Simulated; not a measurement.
ScF3:

```
Sc F
1.0
     4.01245    0.00000    0.00000
     0.00000    4.01245    0.00000
     0.00000    0.00000    4.01245
Sc F
1 3
Cartesian
  0.0000 0.0000 0.0000
  0.0000 0.0000 2.0062
  0.0000 2.0062 0.0000
  2.0062 0.0000 0.0000
```

Base run:

```yaml
Program: an electronic-structure code
Functional: r2SCAN
Potentials_or_basis: built-in PAW
Cutoff: "500 eV (not typed: the program's choice for these potentials)"
k_mesh: 7 × 7 × 7
Occupations: fermi-dirac, width 0.05 eV
Spin: no spin polarisation
Hubbard_terms: Sc d U = 5 eV
```

Its results: band gap on the k mesh 8.42 eV, indirect (least direct gap 8.94 eV); pressure 5.4 GPa.

Q: The run is repeated on the same cell with these changes: hubbard terms from Sc d U = 5 eV to none; hubbard projectors from ortho-atomic (the default) to none. What comes out?

A: Band gap on the k mesh 7.09 eV, indirect (least direct gap 7.58 eV); pressure 1.4 GPa.

The U term pushes filled and empty states of the shell apart.

Caveats: odd divisions of the mesh miss points on the zone boundary, where band edges often lie, so the gap on the mesh can be too wide; the PAW data sets come from PBE, with cores solved anew for the run's functional, which leaves a small shift of forces and pressure; the density of states is complete only up to the lowest level of the last band computed.

A k mesh can miss the band edges.

Time and hardware: of two timed runs behind this (inputs of 4 atoms), the shorter needed 5 s of wall time and the longer 5.7 s, on 2 threads of Arm Neoverse V2. Launch command: `dft run input.yaml --threads 2 --pin off --max-ram 5632MiB --backend cpu --events-out ev --progress --plain --runs-dir out`. The hosts were shared, and the program was a development build.
